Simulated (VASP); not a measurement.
Crystal: MgSe.

```
Se Mg
1.0
     4.22147    0.00000    0.00000
    -2.11073    3.65590    0.00000
     0.00000    0.00000    6.81672
Se Mg
2 2
Cartesian
  0.0000 2.4373 2.5678
  2.1107 1.2186 5.9761
  0.0000 2.4373 6.8052
  2.1107 1.2186 3.3969
```

The cell comes from a database or a generator and needn't be the stable form of this composition.

- Program: VASP 6.6.1
- Task: single point
- Functional: PBE
- Potentials or basis: VASP PAW PBE potentials, release 64 (Se, Mg)
- Cutoff: 520 eV
- k mesh: 7 × 7 × 4
- Occupations: fermi-dirac, width 0.05 eV
- Spin: no spin polarisation

On this cell: pressure 1.1 GPa; largest force 0.010 eV/Å; band gap on the k mesh 2.66 eV, direct.

The same run follows on a disturbed copy (atoms moved at random, drawn with an rms of 0.05 Å):

```
CELL_PARAMETERS angstrom
4.22147 0.00000 0.00000
-2.11073 3.65590 0.00000
0.00000 0.00000 6.81672
ATOMIC_POSITIONS crystal
Se 0.32686 0.66897 0.37520
Se 0.65941 0.32376 0.87127
Mg 0.32781 0.66311 0.99735
Mg 0.67157 0.34118 0.50094
```

Task: What changes?

Result: The energy moves by +3.6 meV/atom; pressure 1.1 GPa; largest force 0.352 eV/Å; band gap on the k mesh 2.67 eV, direct.

Forces in eV/Å, atoms in the order of the input:
```
Se   0.187  0.088  0.007
Se  -0.026  0.122  0.306
Mg   0.019 -0.103 -0.031
Mg  -0.180 -0.107 -0.283
```

Stress tensor (GPa, compression positive):
```
 0.74  0.33 -0.18
 0.33  0.89 -0.25
-0.18 -0.25  1.77
```

Of two timed runs behind this (PBE single point; inputs of 4 atoms), the shorter took 49 s of wall time and the longer 3.6 min, on one MPI rank of Intel Xeon Platinum 8375C (Ice Lake). Launch command: `mpirun -np 1 vasp_std > vasp.out`. The hosts were shared with other jobs.
